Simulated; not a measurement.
Cu3SbS4:

```xyz
8
Lattice="-2.7495 2.7495 5.3816 2.7495 -2.7495 5.3816 2.7495 2.7495 -5.3816" Properties=species:S:1:pos:R:3 pbc="T T T"
Sb    0.0000    0.0000    0.0000
Cu    0.0000    0.0000    5.3816
Cu    0.0000    2.7495    2.6908
Cu    2.7495    0.0000    2.6908
S    -1.3515    1.3515    6.7693
S     1.3980    1.3980   -1.3876
S     1.3515   -1.3515    6.7693
S     1.3515    1.3515    3.9940
```

The cell isn't the ideal one: strained by +2 %.

- Program: an electronic-structure code
- Task: relaxation of the atoms
- Functional: PBE
- Potentials or basis: built-in PAW
- Cutoff: 420 eV (not typed: the program's choice for these potentials)
- k mesh: 5 × 5 × 5
- Occupations: fermi-dirac, width 0.05 eV
- Spin: no spin polarisation

At the start: volume 20.34 Å³/atom.

**Question.** Where does the relaxation end?

**Answer.** Over 5 steps the energy falls by 15.4 meV/atom; space group I-42m (No. 121, to 0.05 Å).

The path:
```
step  energy change (eV)  largest force (eV/Å)
   1              0.0000                0.6752
   2             -0.0891                0.3205
   3             -0.1222                0.0654
   4             -0.1233                0.0379
   5             -0.1236                0.0011
```

Final structure:
```cif
data_structure
_symmetry_space_group_name_H-M 'P 1'
_symmetry_Int_Tables_number 1
_cell_length_a 6.6394
_cell_length_b 6.6394
_cell_length_c 6.6394
_cell_angle_alpha 131.073
_cell_angle_beta 131.073
_cell_angle_gamma 71.697
_cell_volume 162.73
loop_
_atom_site_label
_atom_site_type_symbol
_atom_site_fract_x
_atom_site_fract_y
_atom_site_fract_z
_atom_site_occupancy
Sb1 Sb 0.00000 0.00000 0.00000 1
Cu1 Cu 0.50000 0.50000 0.00000 1
Cu2 Cu 0.75000 0.25000 0.50000 1
Cu3 Cu 0.25000 0.75000 0.50000 1
S1 S 0.86772 0.39880 0.00000 1
S2 S 0.13228 0.13228 0.53109 1
S3 S 0.39880 0.86772 0.00000 1
S4 S 0.60120 0.60120 0.46891 1
```

Caveat: the run has no spin polarisation; the thresholds are loose for stress.

Cost: the PBE relaxation behind this (8 atoms in its input) took 31 s of wall time on 4 threads of Arm Neoverse V1, with a peak memory of 0.62 GiB. Command: `dft run input.yaml --threads 4 --pin off --max-ram 11264MiB --backend cpu --events-out ev --progress --plain --runs-dir out`. The host was shared with other jobs. The program was a development build.
